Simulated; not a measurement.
YbN: eigenvalues along the path

```xyz
2
Lattice="0.0000 2.3926 2.3926 2.3926 0.0000 2.3926 2.3926 2.3926 0.0000" Properties=species:S:1:pos:R:3 pbc="T T T"
Yb    0.0000    0.0000    0.0000
N     2.3926    2.3926    2.3926
```

Atom numbers follow the list: Yb1, N2.

The cell is COD entry 9008771, as deposited and not checked against the literature; nothing was relaxed.

Where the f shell is localised, expect the real compound to differ from this run without U.

Spin–orbit coupling is left out, though it moves levels of the heavy atoms by tenths of an eV or more.

Computed with DFT, PBE, all-electron LAPW, scalar-relativistic.

Numerical set-up: a Γ-centred 12×12×12 k mesh, Fermi–Dirac smearing of 0.05 eV, basis error target 0.25 meV/atom, no spin polarisation.

Path points, in fractions of the reciprocal vectors: Γ (0.000, 0.000, 0.000), X (0.500, 0.000, 0.500), U (0.625, 0.250, 0.625), K (0.375, 0.375, 0.750), L (0.500, 0.500, 0.500), W (0.500, 0.250, 0.750). Levels in eV from the Fermi level; bands 14 to 27, counted from the lowest band of the run. The gap is zero.

```
# k(1/Å) point b14 b15 b16 b17 b18 b19 b20 b21 b22 b23 b24 b25 b26 b27
0.000 Γ -13.53 -1.42 -1.42 -1.42 -0.56 -0.39 -0.39 -0.39 0.94 0.94 0.94 4.04 4.17 4.17
0.164 - -13.44 -1.59 -1.43 -1.43 -0.56 -0.39 -0.39 -0.39 0.58 0.85 0.85 3.96 4.34 4.45
0.328 - -13.18 -2.09 -1.43 -1.43 -0.55 -0.41 -0.41 -0.41 0.06 0.67 0.67 3.45 4.83 5.19
0.492 - -12.87 -2.67 -1.44 -1.44 -0.54 -0.44 -0.44 -0.43 -0.22 0.52 0.52 2.81 5.36 6.20
0.657 - -12.65 -2.98 -1.43 -1.43 -0.51 -0.46 -0.46 -0.46 -0.37 0.44 0.44 2.18 5.96 7.33
0.821 - -12.58 -2.87 -1.41 -1.41 -0.48 -0.48 -0.48 -0.48 -0.46 0.41 0.41 1.62 6.66 7.82
0.985 - -12.65 -2.43 -1.39 -1.39 -0.50 -0.50 -0.48 -0.48 -0.43 0.42 0.42 1.18 7.41 8.20
1.149 - -12.75 -1.94 -1.37 -1.37 -0.52 -0.51 -0.48 -0.48 -0.39 0.45 0.45 0.90 8.10 8.47
1.313 X -12.79 -1.73 -1.37 -1.37 -0.53 -0.52 -0.48 -0.48 -0.37 0.46 0.46 0.80 8.42 8.57
1.371 - -12.79 -1.73 -1.39 -1.37 -0.53 -0.52 -0.48 -0.48 -0.37 0.34 0.44 0.93 8.45 8.61
1.429 - -12.76 -1.74 -1.44 -1.39 -0.53 -0.52 -0.48 -0.48 -0.37 0.16 0.40 1.18 8.55 8.72
1.487 - -12.72 -1.74 -1.54 -1.41 -0.53 -0.52 -0.49 -0.48 -0.37 -0.02 0.33 1.46 8.70 8.90
1.545 - -12.66 -1.75 -1.68 -1.45 -0.53 -0.52 -0.49 -0.48 -0.37 -0.16 0.25 1.77 8.85 8.88
1.603 - -12.59 -1.86 -1.76 -1.49 -0.53 -0.52 -0.49 -0.48 -0.37 -0.27 0.15 2.11 8.49 9.08
1.661 - -12.51 -2.07 -1.77 -1.55 -0.53 -0.52 -0.49 -0.48 -0.37 -0.35 0.06 2.48 8.15 9.27
1.719 - -12.42 -2.30 -1.78 -1.61 -0.53 -0.52 -0.49 -0.48 -0.41 -0.37 -0.03 2.87 7.81 9.12
1.777 U -12.33 -2.53 -1.78 -1.69 -0.53 -0.52 -0.49 -0.48 -0.44 -0.37 -0.11 3.30 7.48 8.88
1.878 - -12.29 -2.66 -1.79 -1.73 -0.53 -0.52 -0.50 -0.48 -0.45 -0.37 -0.15 3.60 7.11 8.94
1.978 - -12.24 -2.77 -1.80 -1.77 -0.52 -0.51 -0.50 -0.48 -0.46 -0.37 -0.20 4.03 6.50 9.16
2.079 - -12.20 -2.85 -1.81 -1.80 -0.52 -0.51 -0.51 -0.49 -0.45 -0.36 -0.24 4.56 5.83 9.27
2.179 - -12.19 -2.88 -1.81 -1.81 -0.52 -0.52 -0.50 -0.49 -0.45 -0.36 -0.25 5.12 5.22 9.25
2.280 - -12.20 -2.85 -1.81 -1.80 -0.52 -0.51 -0.51 -0.49 -0.45 -0.36 -0.24 4.56 5.83 9.27
2.380 - -12.24 -2.77 -1.80 -1.77 -0.52 -0.51 -0.50 -0.48 -0.46 -0.37 -0.20 4.03 6.50 9.16
2.481 - -12.29 -2.66 -1.79 -1.73 -0.53 -0.52 -0.50 -0.48 -0.45 -0.37 -0.15 3.60 7.11 8.94
2.581 K -12.33 -2.53 -1.78 -1.69 -0.53 -0.52 -0.49 -0.48 -0.44 -0.37 -0.11 3.30 7.48 8.88
2.755 - -12.09 -3.18 -1.93 -1.79 -0.53 -0.52 -0.51 -0.48 -0.46 -0.36 -0.27 4.71 6.59 8.09
2.930 - -11.96 -3.59 -2.10 -1.75 -0.54 -0.51 -0.50 -0.47 -0.43 -0.33 -0.33 5.82 6.10 7.23
3.104 - -12.03 -3.64 -2.14 -1.68 -0.54 -0.51 -0.49 -0.45 -0.39 -0.34 -0.25 5.20 6.40 6.82
3.278 - -12.31 -3.31 -2.03 -1.58 -0.52 -0.51 -0.47 -0.42 -0.31 -0.26 -0.07 4.71 5.65 6.48
3.452 - -12.71 -2.71 -1.81 -1.49 -0.54 -0.47 -0.44 -0.40 -0.16 -0.05 0.22 4.39 5.02 5.79
3.626 - -13.12 -2.05 -1.60 -1.45 -0.55 -0.43 -0.41 -0.39 0.13 0.31 0.55 4.21 4.56 4.98
3.800 - -13.42 -1.58 -1.47 -1.43 -0.56 -0.40 -0.39 -0.39 0.62 0.73 0.83 4.16 4.26 4.34
3.974 Γ -13.53 -1.42 -1.42 -1.42 -0.56 -0.39 -0.39 -0.39 0.94 0.94 0.94 4.04 4.17 4.17
4.116 - -13.46 -1.52 -1.44 -1.44 -0.56 -0.39 -0.39 -0.39 0.73 0.82 0.82 4.15 4.28 4.28
4.258 - -13.24 -1.81 -1.51 -1.51 -0.56 -0.41 -0.41 -0.39 0.32 0.53 0.53 4.21 4.60 4.60
4.400 - -12.92 -2.31 -1.62 -1.62 -0.55 -0.44 -0.44 -0.38 -0.02 0.20 0.20 4.36 5.10 5.10
4.543 - -12.54 -2.94 -1.77 -1.77 -0.54 -0.47 -0.47 -0.38 -0.23 -0.08 -0.08 4.63 5.73 5.73
4.685 - -12.16 -3.56 -1.95 -1.95 -0.54 -0.49 -0.49 -0.38 -0.33 -0.28 -0.28 5.06 6.44 6.44
4.827 - -11.82 -4.08 -2.12 -2.12 -0.55 -0.52 -0.52 -0.39 -0.39 -0.38 -0.37 5.62 7.15 7.15
4.969 - -11.59 -4.43 -2.23 -2.23 -0.56 -0.54 -0.54 -0.45 -0.45 -0.38 -0.38 6.25 7.71 7.71
5.111 L -11.51 -4.55 -2.27 -2.27 -0.56 -0.55 -0.55 -0.46 -0.46 -0.38 -0.38 6.63 7.53 7.92
5.227 - -11.54 -4.48 -2.25 -2.25 -0.56 -0.54 -0.54 -0.46 -0.46 -0.38 -0.38 6.59 7.04 7.94
5.343 - -11.63 -4.28 -2.19 -2.18 -0.56 -0.54 -0.54 -0.47 -0.46 -0.37 -0.37 6.43 6.47 8.01
5.459 - -11.76 -3.97 -2.11 -2.09 -0.55 -0.54 -0.53 -0.47 -0.46 -0.37 -0.35 5.98 6.16 8.21
5.575 - -11.92 -3.60 -2.00 -1.98 -0.54 -0.53 -0.52 -0.48 -0.45 -0.37 -0.32 5.59 5.82 8.54
5.691 - -12.07 -3.22 -1.90 -1.88 -0.53 -0.53 -0.51 -0.48 -0.45 -0.36 -0.28 5.31 5.49 8.97
5.808 - -12.19 -2.88 -1.81 -1.81 -0.52 -0.52 -0.50 -0.49 -0.45 -0.36 -0.25 5.12 5.22 9.25
5.924 - -12.27 -2.64 -1.76 -1.76 -0.51 -0.51 -0.49 -0.49 -0.46 -0.37 -0.25 5.02 5.05 9.10
6.040 W -12.30 -2.55 -1.74 -1.74 -0.51 -0.51 -0.49 -0.49 -0.46 -0.37 -0.25 4.99 4.99 9.04
6.122 - -12.32 -2.50 -1.76 -1.71 -0.51 -0.50 -0.50 -0.46 -0.46 -0.37 -0.23 4.31 5.70 9.01
6.204 - -12.38 -2.36 -1.77 -1.66 -0.52 -0.51 -0.50 -0.47 -0.42 -0.37 -0.19 3.65 6.41 8.92
6.286 - -12.46 -2.14 -1.77 -1.60 -0.53 -0.51 -0.49 -0.47 -0.37 -0.35 -0.12 3.03 7.13 8.81
6.368 - -12.56 -1.90 -1.76 -1.53 -0.53 -0.51 -0.49 -0.48 -0.37 -0.26 -0.02 2.45 7.83 8.70
6.450 - -12.65 -1.75 -1.68 -1.47 -0.53 -0.52 -0.49 -0.48 -0.37 -0.13 0.12 1.92 8.51 8.61
6.532 - -12.73 -1.74 -1.51 -1.42 -0.53 -0.52 -0.49 -0.48 -0.37 0.05 0.28 1.44 8.53 8.99
6.614 - -12.78 -1.73 -1.40 -1.38 -0.53 -0.52 -0.48 -0.48 -0.37 0.28 0.41 1.04 8.47 8.66
6.696 X -12.79 -1.73 -1.37 -1.37 -0.53 -0.52 -0.48 -0.48 -0.37 0.46 0.46 0.80 8.42 8.57
```

Run time: the run behind this (2 atoms in its input) took 35 s of wall time on one thread (processor not recorded). The program was a development build.
